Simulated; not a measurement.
**Two inputs for NaTiPO₅**

Cell: a Materials Project structure (computed, not necessarily an observed phase), atoms as given.

```cif
data_NaTiPO5
_symmetry_space_group_name_H-M 'P2_1/c'
_symmetry_Int_Tables_number 14
_cell_length_a 6.7261
_cell_length_b 8.5828
_cell_length_c 7.2103
_cell_angle_alpha 90.000
_cell_angle_beta 115.387
_cell_angle_gamma 90.000
loop_
_atom_site_label
_atom_site_type_symbol
_atom_site_symmetry_multiplicity
_atom_site_Wyckoff_symbol
_atom_site_fract_x
_atom_site_fract_y
_atom_site_fract_z
Na Na 4 e 0.7505 0.0790 0.2275
Ti Ti 4 e 0.7515 0.7427 0.9831
P P 4 e 0.2504 0.5706 0.7506
O13 O 4 e 0.7523 0.6824 0.7520
O17 O 4 e 0.3373 0.4667 0.6234
O21 O 4 e 0.1590 0.4687 0.8751
O25 O 4 e 0.0695 0.8180 0.1042
O29 O 4 e 0.4365 0.8217 0.3992
```

One atom of each set is listed.

Reference run. The numbers come from a DFT calculation (PBE, plane waves and PAW, scalar-relativistic, 420 eV cutoff, Γ-centred 4×3×3 k-points, Fermi–Dirac smearing 0.02 eV).

Q: The input is changed as follows: `scf.occupations.method`: fermi_dirac → gaussian; `scf.occupations.width`: 0.02 → 0.2; `hamiltonian.hubbard`: not typed → {sites: [{species: Ti, l: d, u_eff: 5.0}], double_counting: amf}. What happens to V_zz (10²¹ V/m²) and η?

A: 

```csv
site,V_zz reference,η reference,V_zz changed,η changed
Na,-1.37,0.75,-1.37,0.75
Ti,-10.39,0.30,-10.63,0.30
P,-0.53,0.83,-0.53,0.77
O13,-0.91,0.64,0.81,0.50
O17,9.60,0.19,9.69,0.21
O21,9.66,0.18,9.79,0.18
O25,9.89,0.14,10.10,0.10
O29,9.84,0.15,10.02,0.14
```

The largest change of V_zz along a kept axis is on Ti, from -10.39 to -10.63. The whole tensor moves most on O13, by 1.05 along its most changed direction. In per cent, |V_zz| changes by 0 on Na, +2 on Ti, -1 on P, +1 to +2 on O (all sites that start above 0.5, bar those whose gradient vanishes or changes sign or whose main axis turns by over 40°). On O13 the largest principal value lies along another axis in the second run, so the two V_zz can't be compared directly. SCF iterations: 9 and 12.

Cost: of two timed runs behind this (inputs of 32 atoms), the shorter needed 1.9 min of wall time and the longer 2.2 min, on one thread of Arm Neoverse V1. Launch command: `dft run input.yaml --threads 1 --pin off --max-ram 2560MiB --backend cpu --events-out ev --progress --plain --runs-dir out`. The hosts were shared with other jobs. The program was a development build.
